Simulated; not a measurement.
Quadrupolar parameters in Li3YBr6

The cell is a computed structure from the Materials Project (it need not be an observed phase).

Space group C2/c (No. 15); a = 6.9890, b = 11.9859, c = 13.4012 Å, β = 99.67°.

```
site  Wyckoff  site symmetry       x       y       z
 Li1       8f              1  0.7596  0.9198  0.0005
 Li2       4e              2  0.5000  0.5924  0.2500
   Y       4d             -1  0.2500  0.7500  0.0000
 Br9       8f              1  0.6219  0.7440  0.1191
Br10       8f              1  0.6354  0.0799  0.1210
Br11       8f              1  0.1203  0.9198  0.1188
```

One atom of each set is listed; the run and its k-mesh use a cell of 20 atoms with edges of 6.94, 6.94, 13.40 Å.

The numbers come from a DFT calculation (r2SCAN, plane waves and PAW, scalar-relativistic, 500 eV cutoff, Γ-centred 5×5×2 k-points, Fermi–Dirac smearing 0.02 eV).

C_Q = eQV_zz/h, which is 24.18 MHz for Q = 1 b and V_zz = 10²¹ V/m²; η = (V_xx − V_yy)/V_zz.

⁷Li: I = 3/2, Q = -40.10 mb; Br-79: I = 3/2, Q = 308.7 mb. Quadrupole moments are those of Pyykkö's year-2017 table.

```json
{"site": "Li1", "atoms": "4", "first shell": "6 Br at 2.72–2.96 Å", "V_zz (10²¹ V/m²)": "-0.029", "η": "0.51", "C_Q (MHz)": "0.028"}
{"site": "Li2", "atoms": "2", "first shell": "6 Br at 2.76–2.93 Å", "V_zz (10²¹ V/m²)": "0.013", "η": "0.84", "C_Q (MHz)": "-0.012"}
{"site": "Y", "atoms": "2", "first shell": "6 Br at 2.80–2.82 Å", "V_zz (10²¹ V/m²)": "2.14", "η": "0.70", "C_Q (MHz)": "–"}
{"site": "Br9", "atoms": "4", "first shell": "3 Li at 2.75–2.90 Å, 1 Y at 2.81 Å", "V_zz (10²¹ V/m²)": "-5.84", "η": "0.18", "C_Q (MHz)": "-43.6"}
{"site": "Br10", "atoms": "4", "first shell": "3 Li at 2.74–2.96 Å, 1 Y at 2.80 Å", "V_zz (10²¹ V/m²)": "-5.43", "η": "0.18", "C_Q (MHz)": "-40.6"}
{"site": "Br11", "atoms": "4", "first shell": "3 Li at 2.72–2.93 Å, 1 Y at 2.82 Å", "V_zz (10²¹ V/m²)": "10.09", "η": "0.18", "C_Q (MHz)": "75.3"}
```

At Br11 V_zz points along its one bond to Y (within 1°).

Y has no stable isotope with a ground-state quadrupole moment in the table, so no C_Q is given.

Without spin–orbit coupling (the program notes it for Y) the gradients can shift by some per cent, and by up to a factor of two, as the program warns.

The run took 2.4 min of wall time (2.4 min of CPU time) and 2.1 GiB at its peak, on 1 thread of Arm Neoverse V2 (aarch64; 8 cores open to the job, memory cap 2.5 GiB, no GPU), a shared host with a load of 0.5 a core.
